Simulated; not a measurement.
Here is a calculation.

Contents of input.yaml:

```yaml
crystal:
  lattice:
    - [1.9998985427, 1.154641962, 3.1223286876]
    - [-1.9998985427, 1.154641962, 3.1223286876]
    - [0.0, -2.309283924, 3.1223286876]
  atoms:
    - { symbol: Bi, position: [0.007272, 0.007272, 0.007272] }
    - { symbol: O, position: [0.267728, 0.267728, 0.267728] }
hamiltonian:
  xc: pbesol
  pseudopotentials: { kind: paw }
kpoints:
  mp_grid: { grid: [6, 6, 6] }
scf:
  occupations: { method: fermi_dirac, width: 0.05 }
output:
  forces: true
  stress: true
elastic:
  mode: clamped_ion
  stencil: two_point
```

Potentials or basis: built-in PAW.

The run is started by

```console
$ dft run input.yaml --threads 2 --pin off --max-ram 5632MiB --backend cpu --events-out ev --progress --plain --runs-dir out
```

Problem. What does it give for the Voigt bulk modulus?

Solution. 75 GPa.

Problem. Predict the largest force.

Solution. 0.070 eV/Å.

Problem. What does it give for the band gap on the k mesh?

Solution. None (metal or under the smearing width).

Problem. Estimate the pressure.

Solution. -2.8 GPa.

Elastic tensor in Voigt notation (GPa, ions clamped, in the Cartesian axes of the cell as first typed):
```
89 76 66  3  0  0
76 89 66 -3  0  0
66 66 78  0  0  0
 3 -3  0 11  0  0
 0  0  0  0 11  3
 0  0  0  0  3  6
```

Caveat: elastic constants of metals need much finer meshes, so these are rough; the pressure holds a Pulay correction of +0.3 GPa for the finite cutoff; spin-orbit coupling is left out, which moves the levels of the heavy elements; an odd number of electrons without spin polarisation forces a metal; a magnetic or distorted state may lie lower; the PAW data sets come from PBE, with cores solved anew for the run's functional, which leaves a small shift of forces and pressure.

The PBEsol elastic-constant run behind this (2 atoms in its input) took 17 s on 2 threads of Intel Xeon Platinum 8259CL (Skylake/Cascade Lake), with a peak memory of 0.44 GiB. The host was shared, so the time is rough. The program was a development build.
